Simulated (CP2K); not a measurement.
TaC:

```
CELL_PARAMETERS angstrom
3.14380 0.00000 0.00000
1.57190 2.72261 0.00000
1.57190 0.90754 2.56690
ATOMIC_POSITIONS crystal
Ta 0.00000 0.00000 0.00000
C 0.50000 0.50000 0.50000
```

Base run:

| Quantity | Value |
| --- | --- |
| Program | CP2K 2026.2 |
| Functional | PBE |
| Dispersion | D3(BJ)+ATM |
| Potentials or basis | POTENTIAL_UZH Ta GTH-PBE-q13, C GTH-PBE-q4; TZVP-MOLOPT-PBE-GTH basis |
| Density cutoff | 6123 eV |
| k mesh | 10 × 10 × 10 |
| Occupations | fermi-dirac, width 0.05 eV |
| Spin | no spin polarisation |

Its results: band gap on the k mesh none (metal or under the smearing width); pressure -3.1 GPa.

Question: After a change of settings the same cell gave: band gap on the k mesh none (metal or under the smearing width); pressure 3.1 GPa. Which change was it?
A. dispersion from D3(BJ)+ATM to D3
B. dispersion from D3(BJ)+ATM to none
C. dispersion from D3(BJ)+ATM to rVV10
D. dispersion from D3(BJ)+ATM to D4

Answer: B.

Dispersion adds attraction, which lowers the pressure at fixed volume and, as a term added to the energy, leaves the levels alone.

Caveats: the basis of atomic orbitals isn't converged, which shifts pressures, moduli and gaps; pairwise dispersion overbinds metals, which lowers pressure and volume (some runs).

Time and hardware: 6 timed runs behind this (inputs of 2 atoms) took 1.8 to 2.6 min of wall time each (median 1.8 min), on one thread of Arm Neoverse V1. For example: PBE+D3(BJ) single point, 1.8 min; PBE+D3 single point, 1.8 min; PBE single point, 1.8 min; PBE+D4 single point, 1.8 min. Each time covers all that its run computed. The hosts were shared with other jobs.
